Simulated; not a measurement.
HfRu:

```
Hf Ru
1.0
     3.23300    0.00000    0.00000
     0.00000    3.23300    0.00000
     0.00000    0.00000    3.23300
Hf Ru
1 1
Cartesian
  0.0000 0.0000 0.0000
  1.6165 1.6165 1.6165
```

A run of the program on this cell left the log below. Logs are shortened: lines on timing, memory, paths and dates and some standing lists are left out, and cuts for length are marked.

```text
Warning: RAYON_NUM_THREADS=1 ignored (pool sized by the plan → 1); use --threads N
LAPW: plane waves up to 8.345 Å⁻¹, error target 1.0e-3 eV per atom; small_component_spin mean_spin; Ru in spheres of 1.361 Å, 26 of its electrons in bands, Dirac shells []; Hf in spheres of 1.439 Å, 42 of its electrons in bands, Dirac shells [] (how accurate: hamiltonian.pseudopotentials.lapw.basis_error, Limitations)
Engine: dft, aarch64-unknown-linux-gnu
Pseudopotentials: kind: all_electron
Pseudopotential: Hf, LAPW, valence charge 42, lapw/all_electron/scalar/gaussian/Hf, Koelling and Harmon's equation, gaussian nucleus
Pseudopotential: Ru, LAPW, valence charge 26, lapw/all_electron/scalar/gaussian/Ru, Koelling and Harmon's equation, gaussian nucleus
Functional definition: PBE
  parameter kappa = 0.804
  parameter beta = 0.06672455060314922
  exchange = pbe_x(kappa = kappa, mu = beta*pi^2/3)
  correlation = pbe_c(beta = beta)
Crystal: 2 atoms, lattice volume = 33.792 Å³
Basis set: ecut = 265.3182865879826 eV, 341 PW (Γ), exchange–correlation at level 2
Bands: 41, of which v1, the nominal top of the filled ones, is band 34 counted from 1 (33 counted from 0)
Symmetry: 48 space group operations
Space group: Pm-3m (ITA 221), of the structure as read, at distance tolerance 3.2e-5 Å
k-points: 35 of 512
Non-local potential: Hf, projectors of the file, none
Non-local potential: Ru, projectors of the file, none
Initial density: superposition of atomic densities (chi_scale 0.1, normalization cell, long waves kept (reshape's long-wave potential 0.00 eV rms))
[... 18 lines left out ...]
SCF 1 converged in 11 iterations: F = -533546.944250 eV  dr2 = 4.43e-8
SCF converged after 11 iterations
Free energy (F): -533546.944250 eV
Harris-Foulkes:  -533546.944250 eV  (|F-HF|=1.76e-8)
Internal energy: -533546.943005 eV  (E = F + TS)
E sigma→0 (E₀):  -533546.943627 eV
Entropy (-TS):   -0.001245 eV (-0.622 meV/atom)
Fermi energy:    23.929736 eV
--- Per-component energies (eV) ---
  E_band       = -6234.506934
  E_kinetic    = 584694.271116
  E_xc         = -12058.249352
  E_electrostatic = -1106182.964769  (all electrons and nuclei)
  E_smearing   = -0.001245  (= −TS)
  E_closure    = 0.000000  (closes the sum)
  E_atoms      = -533528.864920  (free atoms, spherical and without spin; not in F)
  Σ components = -533546.944250   (vs F -533546.944250, Δ=0.00e0)
  Basis errors (estimates in eV, not in F): energy 2.6e-4 per atom: plane waves 2.2e-4 (1.1e-4 summed), levels above the bands 0.0e0, relativity 6.2e-8, radial functions 4.2e-5, core shells 6.1e-7; eigenvalues (radial functions only) 2.3e-6; not estimated: angular momenta, meshes, grids; target (lapw.basis_error) 1.0e-3; muffin-tin radii Ru 1.361 Å, Hf 1.439 Å
--- Forces (eV/Å), atoms counted from 1 ---
  atom   1  Hf    -0.00000000     0.00000000    -0.00000000
  atom   2  Ru    -0.00000000    -0.00000000    -0.00000000
  max |Σ_I F_I| component: 5.92e-30 eV/Å
--- Stress (GPa, compression-positive) ---
        2.834370       0.000000       0.000000
        0.000000       2.834370       0.000000
        0.000000       0.000000       2.834370
  P = ⅓ Tr σ = 2.8344 GPa (28.344 kbar)
--- Band table (eV; the first three rows and the last of 35) ---
  k-point 0: bands = ["-349.5843", "-349.5843", "-349.5843", "-245.5806", "-245.5806", "-245.5273", "-245.5273", "-245.5273", "-177.4586", "-177.4586", "-177.4465", "-177.4465", "-177.4465", "-48.7328", "-38.0479", "-18.7207", "-18.7207", "-18.7207", "-6.5774", "-6.5774", "-6.5774", "12.0227", "12.0227", "12.0227", "12.0348", "12.0348", "12.0348", "12.0470", "16.0296", "18.9644", "18.9644", "22.2447", "22.2447", "22.2447", "25.9889", "25.9889", "29.5581", "29.5581", "29.5581", "32.3224", "32.3224"]
  k-point 1: bands = ["-349.5843", "-349.5843", "-349.5843", "-245.5806", "-245.5806", "-245.5273", "-245.5273", "-245.5273", "-177.4586", "-177.4586", "-177.4465", "-177.4465", "-177.4465", "-48.7319", "-38.0459", "-18.7322", "-18.7189", "-18.7189", "-6.6373", "-6.5760", "-6.5760", "12.0190", "12.0243", "12.0243", "12.0284", "12.0359", "12.0359", "12.0446", "16.3681", "19.1270", "19.2082", "22.2089", "22.2089", "22.3366", "25.6128", "26.1048", "28.3928", "28.3928", "29.3450", "31.3932", "33.8198"]
  k-point 2: bands = ["-349.5843", "-349.5843", "-349.5843", "-245.5806", "-245.5806", "-245.5273", "-245.5273", "-245.5273", "-177.4586", "-177.4586", "-177.4465", "-177.4465", "-177.4465", "-48.7298", "-38.0411", "-18.7598", "-18.7147", "-18.7147", "-6.7793", "-6.5726", "-6.5726", "12.0103", "12.0139", "12.0248", "12.0248", "12.0389", "12.0420", "12.0420", "17.3053", "19.5916", "19.7896", "22.1437", "22.1437", "22.5773", "24.6721", "26.1780", "26.8496", "26.8496", "28.8249", "29.9622", "36.3432"]
  k-point 34: bands = ["-349.5843", "-349.5843", "-349.5843", "-245.5806", "-245.5806", "-245.5273", "-245.5273", "-245.5273", "-177.4586", "-177.4586", "-177.4465", "-177.4465", "-177.4465", "-48.7165", "-38.0017", "-18.7869", "-18.7869", "-18.7869", "-6.8940", "-6.8940", "-6.8940", "12.0176", "12.0176", "12.0176", "12.0213", "12.0500", "12.0500", "12.0500", "20.9086", "20.9086", "20.9086", "22.0809", "22.0809", "22.0809", "23.9765", "23.9765", "30.1747", "30.1747", "30.8426", "32.7494", "33.6743"]
```

**Question.** What input gives this log?

**Answer.** Single point with PBE, no spin polarisation. The files as run (others can give the same):

input.yaml
```yaml
crystal:
  lattice:
    - [3.233, 0.0, 0.0]
    - [0.0, 3.233, 0.0]
    - [0.0, 0.0, 3.233]
  atoms:
    - { symbol: Hf, position: [0.0, 0.0, 0.0] }
    - { symbol: Ru, position: [0.5, 0.5, 0.5] }
kpoints:
  mp_grid: { grid: [8, 8, 8] }
scf:
  occupations: { method: gaussian, width: 0.05 }
hamiltonian:
  xc: pbe
  pseudopotentials: { kind: all_electron, lapw: { basis_error: 0.001 } }
output:
  forces: true
  stress: true
  eigenvalues: true
```

Potentials or basis: all-electron LAPW, scalar-relativistic.
Command:
```console
$ dft run input.yaml --threads 1 --pin off --max-ram 3072MiB --backend cpu --events-out ev --progress --plain --runs-dir out
```

Timing: the PBE single point behind this (2 atoms in its input) took 20 s on one thread of Arm Neoverse V1, with a peak memory of 0.34 GiB. The host was shared, so the time is rough. The program was a development build.
